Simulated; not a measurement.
Crystal: AlIr.

```
Ir Al
1.0
     2.99455    0.00000    0.00000
     0.00000    2.99455    0.00000
     0.00000    0.00000    2.99455
Ir Al
1 1
Direct
  0.50000 0.50000 0.50000
  0.00000 0.00000 0.00000
```

The cell comes from a database or a generator and needn't be the stable form of this composition.

Base run:

```yaml
Program: an electronic-structure code
Functional: B3LYP
Potentials_or_basis: built-in PAW
Cutoff: "420 eV (not typed: the program's choice for these potentials)"
k_mesh: 5 × 5 × 5
Occupations: fermi-dirac, width 0.05 eV
Spin: no spin polarisation
```

Its results: band gap on the k mesh 1.89 eV, indirect (least direct gap 3.32 eV); pressure 4.5 GPa.

Question: The run is repeated on the same cell with these changes: functional from B3LYP to PBEsol0. What comes out?

Answer: Band gap on the k mesh 2.18 eV, indirect (least direct gap 3.67 eV); pressure -7.8 GPa.

Caveats: odd divisions of the mesh miss points on the zone boundary, where band edges often lie, so the gap on the mesh can be too wide; spin-orbit coupling is left out, which moves the levels of the heavy elements; the PAW data sets come from PBE, with cores solved anew for the run's functional, which leaves a small shift of forces and pressure; the thresholds are loose for stress.

A k mesh can miss the band edges.

Wall-clock times with 2 atoms in the input: B3LYP single point, 14 s; PBEsol0 single point, 20 s. They ran on one NVIDIA H100 GPU, with 2 threads of AMD EPYC 7R13 (Zen 3). Each time covers all that its run computed. The hosts were shared, so the times are rough. The program was a development build.
